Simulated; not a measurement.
## TlI (Pm-3m)

Method: DFT PBE+D3(BJ), scalar-relativistic, plane waves, PAW.

Plane waves to 420 eV, a k mesh through Γ of 6×6×6 on the computed 2-atom cell and Gaussian smearing (0.02 eV); no spin polarisation.

The structure is relaxed at this level of theory with its symmetry kept. Whether it is the stable form of this composition wasn't checked.

```
Tl I
1.0
     4.19589    0.00000    0.00000
     0.00000    4.19589    0.00000
     0.00000    0.00000    4.19589
Tl I
1 1
Direct
  0.00000 0.00000 0.00000
  0.50000 0.50000 0.50000
```

Problem. Kohn–Sham band gap?

Solution. 1.61 eV.

Problem. Löwdin character of the top 1 eV of the valence band?

Solution. I 5p 86 %, Tl 6s 8 %.

Problem. Löwdin character of the lowest 1 eV of the conduction band?

Solution. Tl 6p 86 %, I 5p 7 %.

Problem. Bader charges (e)?

Solution. Tl (1 in the cell) 0.57, I (1 in the cell) -0.57.

Spin-orbit coupling is left out, which matters for the bands of heavy elements.

A run of the PBE+D3(BJ) single point behind this (2 atoms in its input) took 14 s (wall time) on one thread of Arm Neoverse V1. The host was shared, so the time is rough. The program was a development build.
